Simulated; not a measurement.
Runs of the program on In2Au. Symmetry: Fm-3m, No. 225, cubic system. The conventional cell has a = 6.502 Å, b = 6.502 Å, c = 6.502 Å, α = 90.00°, β = 90.00°, γ = 90.00°. Au (site symmetry m-3m) has 8 In at 2.82 Å as nearest neighbours. In (site symmetry -43m) has 4 Au at 2.82 Å as nearest neighbours.

```csv
task,level,spin,cell,k mesh,points for each segment of the path,gap on the mesh (eV),pressure (GPa),relaxed volume (Å³/atom)
band structure,PBEsol,off,as given,7 × 7 × 7,14,none,1.5,-
relaxation of cell and atoms,PBEsol,off,relaxed,7 × 7 × 7,-,-,0.0,23.46
relaxation of cell and atoms,LDA,off,relaxed,7 × 7 × 7,-,-,0.0,(c)
band structure,LDA,"SOC, no magnetisation",as given,5 × 5 × 5,14,none,-1.5,-
band structure,LDA,off,as given,7 × 7 × 7,14,none,(b),-
band structure,PBE,"SOC, no magnetisation",as given,5 × 5 × 5,14,none,(a),-
relaxation of cell and atoms,RPBE,off,relaxed,7 × 7 × 7,-,-,0.0,26.17
band structure,RPBE,off,as given,7 × 7 × 7,14,none,8.3,-
band structure,PBEsol,"SOC, no magnetisation",as given,5 × 5 × 5,14,none,0.6,-
```

Alike in all rows: potentials or basis built-in PAW; cutoff (eV) 420; smearing fermi-dirac 0.05 eV.

**Question.** Fill in the values left out.

**Answer.** (a) 5.2; (b) -0.8; (c) 22.64.

Caveats: the PAW data sets come from PBE, with cores solved anew for the run's functional, which leaves a small shift of forces and pressure (some runs); spin-orbit coupling is left out, which moves the levels of the heavy elements (some runs); the plane-wave basis is chosen anew once the cell has moved, so the energies of steps on either side of that aren't comparable (some runs); the volume moved by +14 % from the deposited cell, more than functionals usually miss (some runs).

A k mesh can miss the band edges, and rows without SOC leave out spin-orbit coupling on Au, In.

A gap of «none» marks a metal or a gap under the smearing width.

Time and hardware: 9 timed runs behind this (inputs of 3 atoms) took 2.2 to 66 s of wall time each (median 3.1 s), on 2 threads of Arm Neoverse V1 or Intel Xeon 6975P-C (Granite Rapids). Of these: LDA cell relaxation, 2.2 s; PBEsol cell relaxation, 2.4 s; RPBE band structure, 2.7 s; LDA band structure, 4.5 s; LDA band structure with spin-orbit coupling, 31 s; PBE band structure with spin-orbit coupling, 66 s. The times give a sense of scale, and aren't a controlled comparison. The hosts were shared, so the times are rough. The program was a development build.
